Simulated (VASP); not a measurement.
# Na3Bi (P6_3/mmc) in VASP: a series of runs, part 2 of 2

VASP 6.6.1. Earlier steps stand in the parts before.

**4. Relaxation of cell and atoms, PBEsol**

Input file INCAR:

```
ALGO     = Normal         # electronic algorithm
EDIFF    = 1E-6           # SCF threshold, eV
EDIFFG   = -0.01          # ionic threshold
ENCUT    = 600            # plane-wave cutoff, eV
GGA      = PS             # functional
IBRION   = 2              # ionic algorithm
ISIF     = 3              # what is computed and relaxed
ISMEAR   = 1              # smearing method
KPAR     = 4            
LASPH    = True           # aspherical terms in the spheres
LCHARG   = False          # write CHGCAR
LREAL    = False          # projectors in reciprocal space
LWAVE    = False          # write WAVECAR
NELM     = 80             # most SCF steps
NSW      = 90             # ionic steps
PREC     = Accurate       # precision mode
SIGMA    = 0.1            # smearing width, eV
```

Input file KPOINTS:

```
k-points
0
Gamma
  9 9 4
```

Input file POSCAR:

```
Na3Bi
1.0
    5.4480000000      0.0000000000      0.0000000000
   -2.7240000000      4.7181063998      0.0000000000
    0.0000000000      0.0000000000      9.6550000000
Na Bi
6 2
Direct
    0.0000000000      0.0000000000      0.2500000000
    0.0000000000      0.0000000000      0.7500000000
    0.3333333333      0.6666666667      0.5830000000
    0.6666666667      0.3333333333      0.0830000000
    0.3333333333      0.6666666667      0.9170000000
    0.6666666667      0.3333333333      0.4170000000
    0.3333333333      0.6666666667      0.2500000000
    0.6666666667      0.3333333333      0.7500000000
```

Potentials or basis: VASP PAW PBE potentials, release 64 (Na_pv, Bi_d).

Started as:

```sh
> cat potpaw_PBE.64/Na_pv/POTCAR potpaw_PBE.64/Bi_d/POTCAR > POTCAR
> mpirun -np 4 vasp_std > vasp.out
```

OUTCAR:

```text
EDIFF = 1E-6
   EDIFFG = -0.01
   ENCUT = 600
   GGA = PS
   IBRION = 2
   ISIF = 3
   ISMEAR = 1
   LASPH = True
   LREAL = False
   NELM = 80
   NSW = 90
   PREC = Accurate

 ion  position               nearest neighbor table
   1  0.000  0.000  0.250-   7 3.15   7 3.15   7 3.15
   2  0.000  0.000  0.750-   8 3.15   8 3.15   8 3.15
   3  0.333  0.667  0.583-   7 3.22
   4  0.667  0.333  0.083-   8 3.22
   5  0.333  0.667  0.917-   7 3.22
   6  0.667  0.333  0.417-   8 3.22
   7  0.333  0.667  0.250-   1 3.15   1 3.15   1 3.15   5 3.22   3 3.22
   8  0.667  0.333  0.750-   2 3.15   2 3.15   2 3.15   6 3.22   4 3.22

  LATTYP: Found a hexagonal cell.
 ALAT       =     5.4480000000
 C/A-ratio  =     1.7722099853

  Lattice vectors:

[... 284 lines left out ...]
  ext. energy  EPLUGINS =         0.00000000
  ---------------------------------------------------
  free energy    TOTEN  =       -20.09452791 eV

  energy without entropy =      -20.09524826  energy(sigma->0) =      -20.09476802

 E-fermi :   1.7521     XC(G=0):  -7.7652

 val. band max:        1.7298232849   @ k =   0.0000   0.0000   0.0000
 cond. band min:       2.3406020717   @ k =   0.0000   0.0000   0.2500
 fundamental gap:      0.6107787868
 Fermi energy:         1.7520964271

 k-point     1 :       0.0000    0.0000    0.0000
  band No.  band energies     occupation
      1     -22.2936      2.00000
      2     -22.2907      2.00000
      3     -22.2907      2.00000
      4     -22.2873      2.00000
      5     -22.2853      2.00000
      6     -22.2853      2.00000
[... 1093 lines left out ...]
     42       6.1310      0.00000
     43       6.4973      0.00000

 [... further k-points ...]

------------------------ aborting loop because EDIFF is reached ----------------------------------------

  FORCE on cell =-STRESS in cart. coord.  units (eV):
  Direction    XX          YY          ZZ          XY          YZ          ZX
  --------------------------------------------------------------------------------------
  -------------------------------------------------------------------------------------
  Total       -0.0373994     -0.0373994      0.0244845      0.0000000      0.0000000      0.0000000
  in kB       -0.2448719     -0.2448719      0.1603119      0.0000000      0.0000000      0.0000000
  external PRESSURE =      -0.1098106 kB  Pullay stress =       0.0000000 kB
[... 23 lines left out ...]
  FREE ENERGIE OF THE ION-ELECTRON SYSTEM (eV)
  ---------------------------------------------------
  free  energy   TOTEN  =       -20.0945279072 eV

  energy  without entropy=      -20.0952482605  energy(sigma->0) =      -20.09476802

 reached required accuracy - stopping structural energy minimisation
```

OSZICAR:

```text
N       E                     dE             d eps       ncg     rms          rms(c)
DAV:   1     0.815882866150E+03    0.81588E+03   -0.40853E+04  3096   0.204E+03
DAV:   2     0.597692088757E+02   -0.75611E+03   -0.74832E+03  3096   0.549E+02
DAV:   3    -0.177789071357E+02   -0.77548E+02   -0.76445E+02  3522   0.204E+02
DAV:   4    -0.209795926185E+02   -0.32007E+01   -0.31949E+01  3423   0.384E+01
[... 22 lines left out ...]
DAV:   3    -0.200947580745E+02    0.45540E-02   -0.14569E-02  3618   0.113E+00    0.778E-02
DAV:   4    -0.200945463852E+02    0.21169E-03   -0.78353E-04  3325   0.189E-01    0.341E-02
DAV:   5    -0.200945301162E+02    0.16269E-04   -0.71537E-05  3529   0.482E-02    0.109E-02
DAV:   6    -0.200945283688E+02    0.17473E-05   -0.98410E-06  2991   0.307E-02    0.259E-03
DAV:   7    -0.200945279072E+02    0.46162E-06   -0.12500E-06  1677   0.113E-02
   3 F= -.20094528E+02 E0= -.20094768E+02  d E =-.365983E-02
```

CONTCAR:

```text
Na3Bi
   1.00000000000000
     5.4164397220430986    0.0000000000000000    0.0000000000000000
    -2.7082198610215493    4.6907743973391316    0.0000000000000000
     0.0000000000000000    0.0000000000000000    9.6311432779481851
  Na              Bi
     6     2
Direct
     0.0000000000000000    0.0000000000000000    0.2500000000000000
     0.0000000000000000    0.0000000000000000    0.7500000000000000
     0.3333333332999970    0.6666666667000030    0.5828559350611684
     0.6666666667000030    0.3333333332999970    0.0828559350611685
     0.3333333332999970    0.6666666667000030    0.9171440649388316
     0.6666666667000030    0.3333333332999970    0.4171440649388315
     0.3333333332999970    0.6666666667000030    0.2500000000000000
     0.6666666667000030    0.3333333332999970    0.7500000000000000

  0.00000000E+00  0.00000000E+00  0.00000000E+00
  0.00000000E+00  0.00000000E+00  0.00000000E+00
  0.00000000E+00  0.00000000E+00  0.00000000E+00
  0.00000000E+00  0.00000000E+00  0.00000000E+00
  0.00000000E+00  0.00000000E+00  0.00000000E+00
  0.00000000E+00  0.00000000E+00  0.00000000E+00
  0.00000000E+00  0.00000000E+00  0.00000000E+00
  0.00000000E+00  0.00000000E+00  0.00000000E+00
```

It took 6.8 min on 4 MPI ranks of Intel Xeon Platinum 8488C (Sapphire Rapids), shared host; peak memory 0.71 GiB.

Results:

* Free energy: -20.0945 eV
* Relaxed volume: 30.59 Å³/atom
* Relaxed cell: a = 5.416 Å, b = 5.416 Å, c = 9.631 Å, α = 90.00°, β = 90.00°, γ = 120.00°
* Space group after relaxing (to 0.05 Å): P6_3/mmc (No. 194)
* Energy gained by relaxing: 0.5 meV/atom
* Ionic steps: 3
* Pressure after relaxing: 0.0 GPa
* Largest force after relaxing: 0.008 eV/Å
* Band gap on the k mesh: none (metal or under the smearing width)

Forces on the atoms (eV/Å):
```
Na   0.000  0.000  0.000
Na   0.000  0.000  0.000
Na   0.000  0.000 -0.008
Na   0.000  0.000 -0.008
Na   0.000  0.000  0.008
Na   0.000  0.000  0.008
Bi   0.000  0.000  0.000
Bi   0.000  0.000  0.000
```

Step by step:
| step | energy change (eV) | largest force (eV/Å) | pressure (GPa) | volume (Å³) |
| --- | --- | --- | --- | --- |
| 1 | 0.0000 | 0.0160 | -0.28 | 248.17 |
| 2 | -0.0028 | 0.0114 | -0.13 | 246.25 |
| 3 | -0.0037 | 0.0077 | -0.01 | 244.70 |

Final structure:
```
Na Bi
1.0
     5.41644    0.00000    0.00000
    -2.70822    4.69077    0.00000
     0.00000    0.00000    9.63114
Na Bi
6 2
Direct
  0.00000 0.00000 0.25000
  0.00000 0.00000 0.75000
  0.33333 0.66667 0.58286
  0.66667 0.33333 0.08286
  0.33333 0.66667 0.91714
  0.66667 0.33333 0.41714
  0.33333 0.66667 0.25000
  0.66667 0.33333 0.75000
```

Levels at points of the mesh, in eV from the Fermi level:
```tsv
k point	band 34	band 35	band 36	band 37	band 38	band 39
(0.00, 0.00, 0.00)	-0.20	-0.20	-0.02	-0.02	1.37	3.52
(0.00, 0.00, 0.50)	-0.11	-0.11	-0.11	1.18	1.18	3.44
```

Caveat: the PAW data sets were made with another functional, which shifts forces and pressure a little; spin-orbit coupling is left out, which moves the levels of the heavy elements.
